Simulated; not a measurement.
**InGaP₂: how the free axis answers a strain**

InGaP₂, R3m, a = 3.999 Å, c = 19.686 Å. The structure is a Materials Project entry; whether it is the stable form wasn't checked. The program: PBEsol, PAW, 420 eV, Γ-centred 12×12×2 mesh on 12 atoms, Gaussian smearing 0.02 eV; no spin polarisation. Series: biaxial strain in the a-b plane, c and atoms relaxed; x is the strain in per cent. y is the change of c in per cent of 19.686 Å.

```tsv
x (%)	y (%)
-3.0	1.67
-2.0	1.09
-1.0	0.54
0.0	0.00
1.0	?
2.0	-1.05
3.0	-1.55
```

Question: Fit y = c1 x + c2 x² to the other rows, say what c1 measures, and predict the missing y.

Answer: Least squares on the rows shown. y = −0.5361 x + 0.006379 x². With no stress along c, c1 = −2C13/C33 = -0.536. At x = 1.0 the fit asked for gives -0.53 %. The run gave -0.53 %, the same to the digits shown.

Time and hardware: 14 of the runs behind this (inputs of 12 atoms) took 22 s to 2 min of wall time each (median 91 s), on one thread of AMD EPYC 9R45 (Zen 5). The hosts were shared with other jobs. The program was a development build.
